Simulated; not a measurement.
EuNi2As2:

```
CELL_PARAMETERS angstrom
-2.04372 2.04372 5.06339
2.04372 -2.04372 5.06339
2.04372 2.04372 -5.06339
ATOMIC_POSITIONS crystal
Eu 0.00000 0.00000 0.00000
As 0.36460 0.36460 0.00000
As 0.63540 0.63540 0.00000
Ni 0.25000 0.75000 0.50000
Ni 0.75000 0.25000 0.50000
```

The cell is a database's computed one.

Base run:

| Property | Result |
| --- | --- |
| Program | unnamed code |
| Functional | PBEsol |
| Potentials or basis | built-in PAW |
| Cutoff | 420 eV |
| Density cutoff | 1680 eV |
| k mesh | 9 × 9 × 9 |
| Occupations | fermi-dirac, width 0.05 eV |
| Spin | collinear spin, ferromagnetic start |
| Starting moments | [7.0, 0.0, 0.0, 1.0, 1.0] μB |

Its results: band gap on the k mesh none (metal or under the smearing width); pressure -3.7 GPa; net moment 6.81 μB per cell; site moments Eu +6.66; As -0.01; Ni -0.00 μB; largest force 0.118 eV/Å.

Question: After a change of settings the same cell gave: band gap on the k mesh none (metal or under the smearing width); pressure -7.2 GPa; net moment 6.80 μB per cell; site moments Eu +6.66; As -0.01; Ni -0.00 μB; largest force 0.087 eV/Å. Which change was it?
A. functional from PBEsol to r2SCAN; cutoff from 420 eV to 500 eV; density cutoff from 1680 eV to 2000 eV
B. functional from PBEsol to LDA
C. functional from PBEsol to BLYP

Answer: B.

LDA binds more tightly than PBEsol, so the same cell stands under less pressure.

Caveats: spin-orbit coupling is left out, which moves the levels of the heavy elements; without U or exact exchange the f levels are misplaced, which can close gaps and shift moments and volumes; the PAW data sets come from PBE, with cores solved anew for the run's functional, which leaves a small shift of forces and pressure.

Not every run made on this cell is shown here.

Wall times with 5 atoms in the input: LDA band structure, 39 s; PBEsol single point, 47 s; BLYP band structure, 62 s; r2SCAN band structure, 2.9 min. They ran on 2 threads of various Arm Neoverse and Intel Xeon processors. Launch command: `dft run input.yaml --threads 2 --pin off --max-ram 5632MiB --backend cpu --events-out ev --progress --plain --runs-dir out`. The times give a sense of scale, and aren't a controlled comparison. The hosts were shared, and the program was a development build.
